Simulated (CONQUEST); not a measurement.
# ScF3 under changes of volume

One of the cells (16.150 Å³/atom); the others are scaled copies at fixed shape and fractional positions:

```
Sc F
1.0
     4.01245    0.00000    0.00000
     0.00000    4.01245    0.00000
     0.00000    0.00000    4.01245
Sc F
1 3
Direct
  0.00000 0.00000 0.00000
  0.50000 0.00000 0.00000
  0.00000 0.50000 0.00000
  0.00000 0.00000 0.50000
```

```yaml
Program: CONQUEST 1.3
Functional: PBE
Potentials_or_basis: PseudoDojo NC PBE, SZ, grid of 48 × 48 × 48 points
k_mesh: 7 × 7 × 7
Occupations: fermi-dirac, width 0.05 eV
Spin: no spin polarisation
```

```tsv
volume (Å³/atom)	energy over the lowest point (meV/atom)	pressure (GPa)	gap on the mesh (eV)
15.181	21.52	7.8	5.59
15.504	8.84	4.7	5.48
15.827	?	?	?
16.150	0.00	0.6	5.28
16.473	0.90	-1.5	5.19
16.796	6.06	-3.5	5.09
17.119	14.83	-5.2	5.00
```

Q: What does the run at 15.827 Å³/atom give?

A: Energy over the lowest point 2.38 meV/atom; pressure 2.1 GPa; gap on the mesh 5.38 eV.

Worked out: A Birch-Murnaghan fit of order 3 (a polynomial in V^(-2/3)) to the other rows has its minimum at 16.18 Å³/atom with B0 = V·E''(V) = 100 GPa and B' = 4.8. It gives 2.05 meV/atom at 15.827 Å³/atom, against the run's 2.38, and -dE/dV = 2.3 GPa, against 2.1. A straight line through the other rows of the gap, of slope -4.89 eV per unit of ln V, gives 5.38 eV, against the run's 5.38.

Energies are extrapolated to zero smearing.

Caveats: the atomic basis is small; an odd mesh through Γ misses points on the zone boundary, where band edges often lie; the basis of atomic orbitals isn't converged, which shifts pressures, moduli and gaps.

Time and hardware: 7 timed runs behind this (PBE equation of state) took 8.6 to 9.6 s of wall time each (median 8.8 s), on one thread of AMD EPYC 9R45 (Zen 5). Launch command: `Conquest`. The hosts were shared with other jobs, which can slow a run.
